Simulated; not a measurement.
**Structures of In3GaN4: which is lowest?**

Plane-wave DFT with scalar-relativistic PAW potentials, cutoff 500 eV, Γ-centred meshes chosen by cell and gap, Gaussian smearing with energies taken to zero width. Every cell was relaxed (cell and atoms) in a run of its own, within the symmetry of its start. Functional: r2SCAN.

Relaxed structures (starts from databases or built by putting these elements on another compound's sites):
A. Pm, 8 atoms in the computed cell, a = 5.592 Å, b = 3.446 Å, c = 6.004 Å, β = 90.1°; sites (symmetry × multiplicity) In m × 1 + m × 1 + m × 1, Ga m × 1, N m × 1 + m × 1 + m × 1 + m × 1; start: built
B. P6_3mc, 16 atoms in the computed cell, a = 6.906 Å, c = 5.590 Å; sites (symmetry × multiplicity) In .m. × 6, Ga 3m. × 2, N .m. × 6 + 3m. × 2; start: database
C. P3m1, 8 atoms in the computed cell, a = 3.455 Å, c = 11.249 Å; sites (symmetry × multiplicity) In 3m. × 1 + 3m. × 1 + 3m. × 1, Ga 3m. × 1, N 3m. × 1 + 3m. × 1 + 3m. × 1 + 3m. × 1; start: database

**Question.** Rank them by energy. Could pressure change the order?

**Answer.**
```csv
structure,group,E − E(lowest) (meV/atom),V (Å³/atom),gap on mesh (eV)
B,P6_3mc,0.0,14.43,0.42
A,Pm,18.4,14.46,0.34
C,P3m1,39,14.54,0.28
```

B is lowest, 18 meV/atom under A. The two lowest differ in volume by under 3 %, too little for a first-order estimate of what pressure does to that pair (other pairs aren't weighed here); with rigid cells even 3 % in favour of the higher one would need about 7 GPa. Other structures may lie lower than all of these, and vibrations aren't counted.

Cost: 3 timed runs behind this (r2SCAN cell relaxation; inputs of 8 to 16 atoms) took 2.2 to 3.4 min of wall time each, on 2 to 4 threads of various AMD EPYC, Arm Neoverse and Intel Xeon processors. Launch command of the longest: `dft run input.yaml --threads 2 --pin off --max-ram 5120MiB --backend cpu --events-out ev --progress --plain --runs-dir out`. The hosts were shared with other jobs. The program was a development build.
